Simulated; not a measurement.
# CuO (P1): a series of runs

One crystal, CuO, is run at these levels: PBE; tasks: relaxation of cell and atoms.

Everything below comes from runs of the program. Logs are shortened: lines on timing, memory, paths and dates and some standing lists are left out, and cuts for length are marked.

## (1) The cell of the first run

The typed cell holds 4 atoms: a = 2.993 Å, b = 2.993 Å, c = 5.184 Å, α = 73.22°, β = 73.22°, γ = 60.00°.

The cell comes from a database or a generator and needn't be the stable form of this composition.

## (2) Relaxation of cell and atoms, PBE (all O atoms moved 0.2 Å in one direction)

Input file input.yaml:

```yaml
crystal:
  lattice:
    - [0.0, -2.11656, -2.11656]
    - [-2.11656, 0.0, -2.11656]
    - [2.11656, 2.11656, -4.23312]
  atoms:
    - { symbol: Cu, position: [0.50388754, 0.47698801, 0.4880064] }
    - { symbol: Cu, position: [0.00388754, 0.97698801, 0.9880064] }
    - { symbol: O, position: [0.74611246, 0.77301199, 0.7619936] }
    - { symbol: O, position: [0.24611246, 0.27301199, 0.2619936] }
hamiltonian:
  xc: pbe
  pseudopotentials: { kind: paw }
kpoints:
  mp_grid: { grid: [10, 10, 6] }
scf:
  occupations: { method: fermi_dirac, width: 0.05 }
output:
  forces: true
  stress: true
  eigenvalues: true
relax:
  f_tol: 0.01
  max_steps: 40
  cell: { stress_tol: 0.05 }
```

Potentials or basis: built-in PAW.

Launch:

```console
dft run input.yaml --threads 2 --pin off --max-ram 5632MiB --backend cpu --events-out ev --progress --plain --runs-dir out
```

The log of the run:

```text
Warning: RAYON_NUM_THREADS=2 ignored (pool sized by the plan → 2); use --threads N
Engine: dft, aarch64-unknown-linux-gnu
Pseudopotentials: kind: paw
Pseudopotential: Cu, paw, valence charge 19, recommended cutoff 420 eV (normal), Cu.paw
Pseudopotential: O, paw, valence charge 6, recommended cutoff 420 eV (normal), O.paw
Functional definition: PBE
  parameter kappa = 0.804
  parameter beta = 0.06672455060314922
  exchange = pbe_x(kappa = kappa, mu = beta*pi^2/3)
  correlation = pbe_c(beta = beta)
Crystal: 4 atoms, lattice volume = 37.927 Å³
Basis set: ecut = 420 eV, 707 PW (Γ), exchange–correlation on 48×48×72 points (8 copies of the dense FFT grid, shifted against one another)
Bands: 30, of which v1, the nominal top of the filled ones, is band 25 counted from 1 (24 counted from 0)
Symmetry: 2 space group operations
Space group: P1 (ITA 1), of the structure as read, at distance tolerance 3.4e-5 Å
k-points: 304 of 600 (time reversal used)
Non-local potential: Cu, projectors of the file, l = 0: 3, l = 1: 2, l = 2: 3, l = 3: 1
Non-local potential: O, projectors of the file, l = 0: 2, l = 1: 2, l = 2: 1
PAW form: soft (Blöchl's): semilocal exchange-correlation on the pseudo side does not see the compensation charge
PAW one-centre angular grid: Cu, 590 points (default); XC on 64 Gauss nodes
PAW one-centre angular grid: O, 110 points (default); XC on 64 Gauss nodes
Initial density: superposition of atomic densities (neutral atoms: chi_scale 0, normalization atom), corrected by the library's trained network
Initial wavefunctions: pseudopotential atomic-orbital guess
Functional: x = pbe(κ = 0.804, μ = 0.2195149727645171), c = pbe(β = 0.06672455060314922)
SCF iter   1: F=—  HF=-14381.631988 eV  |F-HF|=—  |Δ(HF+E_count)|=         —  Δρ=1.76e-3  dr2=3.19e-4  ethr=1.77e-3  ⟨swp⟩=5.2  Hψ=30471  notcnv=0
preconditioner: auto → Kerker (q_TF=auto, 2.857 Å⁻¹)  [metal: Δε(μ)=0.002 eV  Ē_g=11.556 eV  σ=0.050 eV  W_gap=0.01  n_scr=16 (ndim 8)  ℏωp=35.2 eV  f_vac=0.000  D(μ)=3.12/eV (n_scr^D=36)]
SCF iter   2: F=—  HF=-14381.632625 eV  |F-HF|=—  |Δ(HF+E_count)|=   6.37e-4  Δρ=9.25e-4  dr2=9.30e-5  ethr=6.38e-7  ⟨swp⟩=3.2  Hψ=22802  notcnv=0
SCF iter   3: F=—  HF=-14381.632752 eV  |F-HF|=—  |Δ(HF+E_count)|=   1.27e-4  Δρ=2.29e-4  dr2=1.16e-5  ethr=1.86e-7  ⟨swp⟩=2.6  Hψ=13449  notcnv=0
SCF iter   4: F=—  HF=-14381.632752 eV  |F-HF|=—  |Δ(HF+E_count)|=   8.08e-7  Δρ=7.47e-5  dr2=1.72e-6  ethr=2.31e-8  ⟨swp⟩=2.0  Hψ=13457  notcnv=0
SCF iter   5: F=—  HF=-14381.632753 eV  |F-HF|=—  |Δ(HF+E_count)|=   1.18e-7  Δρ=3.33e-5  dr2=2.99e-7  ethr=3.45e-9  ⟨swp⟩=2.3  Hψ=14099  notcnv=0
SCF iter   6: F=-14381.632753 eV  HF=-14381.632753 eV  |F-HF|=1.05e-8  |Δ(HF+E_count)|=   7.03e-8  Δρ=8.64e-6  dr2=1.70e-8  ethr=2.00e-10  ⟨swp⟩=4.0  Hψ=32777  notcnv=0
SCF 1 converged in 6 iterations: F = -14381.632753 eV  dr2 = 1.70e-8
relax step   1: F+E_penalty+E_count = -14381.63275267 eV  Δ(F+E_penalty+E_count) = +0.000e0 eV  max|allowed force component| = 1.136e0 eV/Å  Δτ_max = 0.0000 Å  P = +5.642 GPa  Ω = 37.927 Å³  (6 SCF iters, dr2 threshold 1.00e-7 eV, accepted)
Crystal: 4 atoms, lattice volume = 38.225 Å³
Initial density: handed on by an earlier stage of this run
Initial wavefunctions: those handed on with the density
iter 1 solved again at ethr=6.62e-6 eV; its pass at ethr=3.10e-3 eV (dr2=3.31e-3 eV) is discarded
SCF iter   1: F=—  HF=-14381.706691 eV  |F-HF|=—  |Δ(HF+E_count)|=         —  Δρ=4.44e-3  dr2=3.46e-3  ethr=6.62e-6  ⟨swp⟩=2.3  Hψ=38086  notcnv=0
preconditioner: auto → Kerker (q_TF=auto, 2.853 Å⁻¹)  [metal: Δε(μ)=0.008 eV  Ē_g=11.489 eV  σ=0.050 eV  W_gap=0.04  n_scr=16 (ndim 8)  ℏωp=35.0 eV  f_vac=0.000  D(μ)=3.01/eV (n_scr^D=28)]
SCF iter   2: F=—  HF=-14381.706326 eV  |F-HF|=—  |Δ(HF+E_count)|=   3.66e-4  Δρ=2.14e-3  dr2=7.89e-4  ethr=6.62e-6  ⟨swp⟩=1.0  Hψ=9120  notcnv=0
[... 65 lines left out ...]
iter 5 did not close the SCF: its close was put off for the readings that it lacked (scf_convergence_deferred on its scf_iter line)
SCF iter   5: F=-14381.865026 eV  HF=-14381.865026 eV  |F-HF|=7.46e-11  |Δ(HF+E_count)|=  4.78e-10  Δρ=1.39e-6  dr2=4.63e-10  ethr=6.24e-12  ⟨swp⟩=2.0  Hψ=13589  notcnv=0
SCF iter   6: F=-14381.865026 eV  HF=-14381.865026 eV  |F-HF|=2.73e-11  |Δ(HF+E_count)|=  1.07e-10  Δρ=3.20e-7  dr2=2.88e-11  ethr=1.00e-12  ⟨swp⟩=2.0  Hψ=25726  notcnv=0
SCF 7 converged in 6 iterations: F = -14381.865026 eV  dr2 = 2.88e-11
relax step   7: F+E_penalty+E_count = -14381.86502589 eV  Δ(F+E_penalty+E_count) = +7.960e-5 eV  max|allowed force component| = 4.415e-5 eV/Å  Δτ_max = 0.0000 Å  P = -0.002 GPa  Ω = 38.236 Å³  energy of the carried Pulay correction = -8.405e-5 eV  (6 SCF iters, dr2 threshold 1.97e-8 eV, accepted)
iter 1 solved again at ethr=8.97e-9 eV; its pass at ethr=3.10e-3 eV (dr2=4.49e-6 eV) is discarded
SCF iter   1: F=—  HF=-14381.865133 eV  |F-HF|=—  |Δ(HF+E_count)|=         —  Δρ=5.19e-6  dr2=1.42e-9  ethr=8.97e-9  ⟨swp⟩=3.0  Hψ=56872  notcnv=0
preconditioner: auto → Kerker (q_TF=auto, 2.853 Å⁻¹)  [metal: Δε(μ)=0.003 eV  Ē_g=11.504 eV  σ=0.050 eV  W_gap=0.02  n_scr=16 (ndim 8)  ℏωp=35.0 eV  f_vac=0.000  D(μ)=2.99/eV (n_scr^D=28)]
SCF iter   2: F=—  HF=-14381.865118 eV  |F-HF|=—  |Δ(HF+E_count)|=   1.47e-5  Δρ=2.80e-6  dr2=5.20e-10  ethr=2.84e-12  ⟨swp⟩=2.3  Hψ=16992  notcnv=0
SCF iter   3: F=—  HF=-14381.865118 eV  |F-HF|=—  |Δ(HF+E_count)|=  9.71e-10  Δρ=5.22e-7  dr2=2.78e-11  ethr=1.04e-12  ⟨swp⟩=2.0  Hψ=14308  notcnv=0
iter 4 did not close the SCF: its close was put off for the readings that it lacked (scf_convergence_deferred on its scf_iter line)
SCF iter   4: F=-14381.865118 eV  HF=-14381.865118 eV  |F-HF|=1.64e-11  |Δ(HF+E_count)|=  7.28e-12  Δρ=2.21e-7  dr2=1.34e-11  ethr=1.00e-12  ⟨swp⟩=2.7  Hψ=13260  notcnv=0
iter 5 did not close the SCF: its close was put off for the readings that it lacked (scf_convergence_deferred on its scf_iter line)
SCF iter   5: F=-14381.865118 eV  HF=-14381.865118 eV  |F-HF|=0.00e0  |Δ(HF+E_count)|=    0.00e0  Δρ=6.65e-8  dr2=1.29e-12  ethr=1.00e-12  ⟨swp⟩=1.0  Hψ=9120  notcnv=0
iter 6 did not close the SCF: its close was put off for the readings that it lacked (scf_convergence_deferred on its scf_iter line)
SCF iter   6: F=-14381.865118 eV  HF=-14381.865118 eV  |F-HF|=1.82e-12  |Δ(HF+E_count)|=    0.00e0  Δρ=1.78e-8  dr2=7.97e-14  ethr=1.00e-12  ⟨swp⟩=1.0  Hψ=9120  notcnv=0
iter 7 did not close the SCF: its close was put off for the readings that it lacked (scf_convergence_deferred on its scf_iter line)
SCF iter   7: F=-14381.865118 eV  HF=-14381.865118 eV  |F-HF|=1.82e-12  |Δ(HF+E_count)|=  1.82e-12  Δρ=4.72e-9  dr2=7.02e-15  ethr=1.00e-12  ⟨swp⟩=1.0  Hψ=9120  notcnv=0
SCF iter   8: F=-14381.865118 eV  HF=-14381.865118 eV  |F-HF|=0.00e0  |Δ(HF+E_count)|=  1.82e-12  Δρ=1.46e-9  dr2=3.81e-16  ethr=1.00e-12  ⟨swp⟩=1.0  Hψ=19458  notcnv=0
SCF 8 converged in 8 iterations: F = -14381.865118 eV  dr2 = 3.81e-16
relax step   8: F+E_penalty+E_count = -14381.86511817 eV  Δ(F+E_penalty+E_count) = -9.227e-5 eV  max|allowed force component| = 4.426e-5 eV/Å  Δτ_max = 0.0000 Å  P = -0.001 GPa  Ω = 38.236 Å³  stress off target by 3.27e-3 GPa  SCF on the basis re-selected at this cell (its energy is not comparable with the rows above)  (8 SCF iters)
basis re-selected at this cell: Δ(F+E_penalty+E_count) = -9.227e-5 eV, ΔP = +0.000 GPa vs the last step (what re-selecting the basis moved, of the pressure what is left beyond the Pulay correction that the steps carried, after the strain that the cell walked since its last selection, with what the two solves' SCF thresholds leave and, on support functions, any second-order correction that the steps lacked; it is no measure of the basis error at this ecutwfc). This SCF's stress stands 3.27e-3 GPa from its target on what of the cell is left free (relax.cell.stress_tol is 5.00e-2 GPa) and its largest allowed force component is 4.43e-5 eV/Å (relax.f_tol is 1.00e-2 eV/Å): within both
SCF converged after 8 iterations
Free energy (F): -14381.865118 eV
Harris-Foulkes:  -14381.865118 eV  (|F-HF|=0.00e0)
Internal energy: -14381.840821 eV  (E = F + TS)
E sigma→0 (E₀):  -14381.852970 eV
Entropy (-TS):   -0.024297 eV (-6.074 meV/atom)
Fermi energy:    13.008411 eV
--- Per-component energies (eV) ---
  E_band       = -793.481142
  E_kinetic    = 940.835734
  E_local      = -9221.831131  (includes V_loc(G=0)·N_el)
  E_nonlocal   = 887.286092
  E_hartree    = 3998.938998
  E_xc         = -322.689642
  E_vxc        = -414.236614  (∫ρ·V_xc dr)
  E_paw        = -3646.513482  (= ΣΔE_a)
  E_vpaw       = -983.418339  (= ΣTr[D̂ρ^β])
  E_aug_tail   = 0.005119  (compensation charges beyond the density's cutoff)
  E_ewald      = -7017.872509
  E_smearing   = -0.024297  (= −TS)
  E_closure    = 0.000000  (closes the sum)
  Σ components = -14381.865118   (vs F -14381.865118, Δ=0.00e0)
--- Forces (eV/Å), atoms counted from 1 ---
  atom   1  Cu    -0.00001746     0.00002526     0.00004426
  atom   2  Cu    -0.00001746     0.00002526     0.00004426
  atom   3  O      0.00001746    -0.00002526    -0.00004426
  atom   4  O      0.00001746    -0.00002526    -0.00004426
  max |Σ_I F_I| component: 2.36e-9 eV/Å
--- Stress (GPa, compression-positive) ---
       -0.001199       0.000302       0.001583
        0.000302      -0.002435      -0.000976
        0.001583      -0.000976      -0.000206
  P = ⅓ Tr σ = -0.0013 GPa (-0.013 kbar)
--- Band table (eV; the first three rows and the last of 304) ---
  k-point 0: bands = ["-99.0902", "-99.0892", "-56.4866", "-56.4754", "-56.4736", "-56.4702", "-56.4679", "-56.4674", "-6.5130", "-5.2421", "5.5611", "8.1134", "8.1201", "10.5882", "10.5886", "10.5986", "10.6389", "10.6484", "10.6500", "10.8480", "10.8515", "11.2068", "11.2070", "11.6294", "13.7415", "13.7513", "14.3577", "18.7071", "22.5044", "26.6701"]
  k-point 1: bands = ["-99.0902", "-99.0893", "-56.4857", "-56.4759", "-56.4734", "-56.4700", "-56.4682", "-56.4681", "-6.4399", "-5.3428", "5.8064", "8.1980", "8.2046", "9.8456", "10.0180", "10.0224", "10.6566", "10.6613", "10.8888", "11.1653", "11.1660", "11.4681", "11.4698", "11.5600", "13.6248", "13.6338", "14.8890", "18.5726", "22.7385", "26.9314"]
  k-point 2: bands = ["-99.0900", "-99.0894", "-56.4832", "-56.4775", "-56.4727", "-56.4698", "-56.4696", "-56.4685", "-6.2330", "-5.6036", "6.4943", "8.4482", "8.4547", "8.6926", "9.3845", "9.3901", "10.7600", "10.7641", "11.0311", "11.0537", "11.0554", "11.3908", "12.1648", "12.1657", "13.2936", "13.3004", "15.9942", "18.0634", "23.5467", "26.8900"]
  k-point 303: bands = ["-99.0890", "-99.0890", "-56.4867", "-56.4867", "-56.4750", "-56.4750", "-56.4721", "-56.4721", "-5.1911", "-5.1911", "6.5599", "6.5599", "7.9517", "7.9517", "8.5649", "8.5649", "10.7787", "10.7787", "11.2902", "11.2902", "11.5272", "11.5272", "12.4387", "12.4387", "12.5788", "12.5788", "20.1505", "20.1505", "22.4930", "22.4930"]
--- Relaxed structure (6 steps of the walk, 6 accepted, 2 SCFs on fresh bases) ---
  F+E_penalty+E_count = -14381.86511817 eV   max|allowed force component| = 4.426e-5 eV/Å   (the final SCF, on the basis selected at the relaxed cell)
  cell:  # Å, volume = 38.2357 Å³
    - [0.00021931324394699371, -2.1233582796651373, -2.1190702774816508]
    - [-2.1232262920780562, 0.00016224143944243682, -2.1190132056771462]
    - [2.124746295468956, 2.1247070676425235, -4.239708656184635]
  atoms:
    - { symbol: Cu, position: [0.500001515157459, 0.4999996221481748, 0.5000003907264527] }
    - { symbol: Cu, position: [1.5151574590532846e-6, 0.9999996221481746, 1.0000003907264525] }
    - { symbol: O, position: [0.7499984848425407, 0.7500003778518248, 0.7499996092735471] }
    - { symbol: O, position: [0.24999848484254097, 0.25000037785182505, 0.24999960927354714] }
```

It took 2.1 min on 2 threads of Arm Neoverse V2, shared host; peak memory 0.52 GiB.

Results:

```
Free energy                            : -14381.8651 eV
Relaxed volume                         : 9.56 Å³/atom
Relaxed cell                           : a = 3.000 Å, b = 3.000 Å, c = 5.197 Å, α = 73.32°, β = 73.32°, γ = 60.07°
Space group after relaxing (to 0.05 Å) : Fm-3m (No. 225)
Energy gained by relaxing              : 58.1 meV/atom
Ionic steps                            : 8
Pressure after relaxing                : 0.0 GPa
Band gap on the k mesh                 : none (metal or under the smearing width)
```

Step by step:
```csv
step,energy change (eV),largest force (eV/Å),volume (Å³)
1,0.0000,1.1986,37.93
2,-0.0735,0.9588,38.23
3,-0.2305,0.0121,38.20
4,-0.2307,0.0040,38.21
5,-0.2308,0.0001,38.22
6,-0.2324,0.0001,38.22
7,-0.2323,0.0001,38.24
8,-0.2324,0.0001,38.24
```

Final structure:
```
Cu O
1.0
     0.00022   -2.12336   -2.11907
    -2.12323    0.00016   -2.11901
     2.12475    2.12471   -4.23971
Cu O
2 2
Direct
  0.50000 0.50000 0.50000
  0.00000 0.00000 0.00000
  0.75000 0.75000 0.75000
  0.25000 0.25000 0.25000
```

Caveat: the plane-wave basis is chosen anew once the cell has moved, so the energies of steps on either side of that aren't comparable; the pressure holds a Pulay correction of +0.8 GPa for the finite cutoff; the run has no spin polarisation; semilocal functionals often make such compounds metallic where correlation or magnetic order opens a gap, which also shifts bond lengths.

## (3) Relaxation of cell and atoms, PBE (all O atoms moved 0.2 Å in one direction)

Changes to input.yaml since step 2:

```diff
@@ -12,3 +12,3 @@
   xc: pbe
-  pseudopotentials: { kind: paw }
+  pseudopotentials: { kind: paw, accuracy: standard }
 kpoints:
```

Potentials or basis: SSSP efficiency PAW.

Launch:

```console
dft run input.yaml --threads 2 --pin off --max-ram 5632MiB --backend cpu --events-out ev --progress --plain --runs-dir out
```

The log of the run:

```text
Warning: RAYON_NUM_THREADS=2 ignored (pool sized by the plan → 2); use --threads N
[... 2 set-up lines as earlier in the session ...]
Pseudopotential: Cu, paw, valence charge 11, recommended cutoff 1224.512381 eV (normal), Cu.paw
Pseudopotential: O, paw, valence charge 6, recommended cutoff 680.284656 eV (normal), O.paw
[... 5 set-up lines as earlier in the session ...]
Crystal: 4 atoms, lattice volume = 37.927 Å³
Basis set: ecut = 1224.512381 eV, 3687 PW (Γ), exchange–correlation on 120×120×192 points (8 copies of the dense FFT grid, shifted against one another)
[... 134 lines left out ...]
  k-point 0: bands = ["-9.0315", "-7.7677", "3.0374", "5.5898", "5.5977", "8.0616", "8.0631", "8.0749", "8.1204", "8.1322", "8.1341", "8.3229", "8.3266", "8.6830", "8.6832", "9.1059", "11.2160", "11.2290", "11.8340", "16.1872", "19.9803"]
  k-point 1: bands = ["-8.9589", "-7.8679", "3.2830", "5.6746", "5.6826", "7.3258", "7.4971", "7.5023", "8.1311", "8.1369", "8.3663", "8.6415", "8.6421", "8.9468", "8.9485", "9.0365", "11.1000", "11.1119", "12.3660", "16.0518", "20.2162"]
  k-point 2: bands = ["-8.7533", "-8.1274", "3.9713", "5.9251", "5.9328", "6.1721", "6.8629", "6.8695", "8.2348", "8.2397", "8.5077", "8.5295", "8.5314", "8.8671", "9.6431", "9.6448", "10.7695", "10.7787", "13.4717", "15.5411", "21.0274"]
  k-point 303: bands = ["-7.7148", "-7.7148", "4.0348", "4.0348", "5.4283", "5.4283", "6.0432", "6.0432", "8.2548", "8.2548", "8.7661", "8.7661", "9.0032", "9.0032", "9.9159", "9.9159", "10.0547", "10.0547", "17.6248", "17.6248", "19.9728"]
--- Relaxed structure (5 steps of the walk, 5 accepted, 1 SCFs on fresh bases) ---
  F+E_penalty+E_count = -6930.12332798 eV   max|allowed force component| = 4.627e-5 eV/Å   (the final SCF, on the basis selected at the relaxed cell)
  cell:  # Å, volume = 38.2399 Å³
    - [0.00040909852923383253, -2.124229468488763, -2.1184641189114255]
    - [-2.123218990450341, 0.0001449852599086108, -2.1182000056421004]
    - [2.125074347465465, 2.125292485695912, -4.238400353559234]
  atoms:
    - { symbol: Cu, position: [0.499998083553871, 0.5000006810519648, 0.4999996310398707] }
    - { symbol: Cu, position: [-1.9164461287912715e-6, 1.0000006810519646, 0.9999996310398706] }
    - { symbol: O, position: [0.7500019164461288, 0.7499993189480347, 0.7500003689601291] }
    - { symbol: O, position: [0.250001916446129, 0.24999931894803493, 0.2500003689601292] }
```

Wall time 4.4 min (2 threads of Arm Neoverse V2, shared host); peak memory 1.4 GiB.

Results:

```yaml
Free_energy: -6930.1233 eV
Relaxed_volume: 9.56 Å³/atom
Relaxed_cell: a = 3.000 Å, b = 2.999 Å, c = 5.196 Å, α = 73.35°, β = 73.35°, γ = 60.09°
Space_group_after_relaxing_to_0.05_Å: Fm-3m (No. 225)
Energy_gained_by_relaxing: 58.8 meV/atom
Ionic_steps: 6
Pressure_after_relaxing: 0.0 GPa
Band_gap_on_the_k_mesh: none (metal or under the smearing width)
```

The path:
```csv
step,energy change (eV),largest force (eV/Å),volume (Å³)
1,0.0000,1.2138,37.93
2,-0.0768,0.9674,38.23
3,-0.2347,0.0120,38.22
4,-0.2350,0.0043,38.23
5,-0.2351,0.0001,38.24
6,-0.2351,0.0001,38.24
```

Final structure:
```xyz
4
Lattice="0.0004 -2.1242 -2.1185 -2.1232 0.0001 -2.1182 2.1251 2.1253 -4.2384" Properties=species:S:1:pos:R:3 pbc="T T T"
Cu    0.0011    0.0006   -4.2375
Cu    0.0019    2.1254   -6.3566
O     0.0017    0.0009   -6.3563
O     0.0006    0.0003   -2.1188
```

Levels at points of the mesh, in eV from the Fermi level:
| k point | band 13 | band 14 | band 15 | band 16 | band 17 | band 18 | band 19 | band 20 | band 21 |
| --- | --- | --- | --- | --- | --- | --- | --- | --- | --- |
| (0.00, 0.00, 0.00) | -2.16 | -1.80 | -1.80 | -1.38 | 0.73 | 0.74 | 1.35 | 5.70 | 9.49 |
| (0.00, 0.00, -0.50) | -1.81 | -1.81 | -0.22 | -0.22 | -0.21 | -0.21 | 4.14 | 4.14 | 11.97 |
| (0.00, -0.50, 0.00) | -1.48 | -1.48 | -0.57 | -0.57 | -0.43 | -0.43 | 7.14 | 7.14 | 9.48 |
| (0.00, -0.50, -0.50) | -1.61 | -1.61 | -1.44 | -1.38 | 0.73 | 0.74 | 5.55 | 5.70 | 9.50 |
| (-0.50, 0.00, 0.00) | -1.48 | -1.48 | -0.57 | -0.57 | -0.43 | -0.43 | 7.14 | 7.14 | 9.48 |
| (-0.50, 0.00, -0.50) | -1.61 | -1.61 | -1.44 | -1.38 | 0.73 | 0.74 | 5.55 | 5.70 | 9.50 |
| (-0.50, -0.50, 0.00) | -1.61 | -1.61 | -1.44 | -1.38 | 0.73 | 0.74 | 5.55 | 5.70 | 9.50 |
| (-0.50, -0.50, -0.50) | -1.48 | -1.48 | -0.57 | -0.57 | -0.43 | -0.43 | 7.14 | 7.14 | 9.49 |

Caveat: the plane-wave basis is chosen anew once the cell has moved, so the energies of steps on either side of that aren't comparable; the run has no spin polarisation; semilocal functionals often make such compounds metallic where correlation or magnetic order opens a gap, which also shifts bond lengths.

(Part 1 of 2 ends here.)
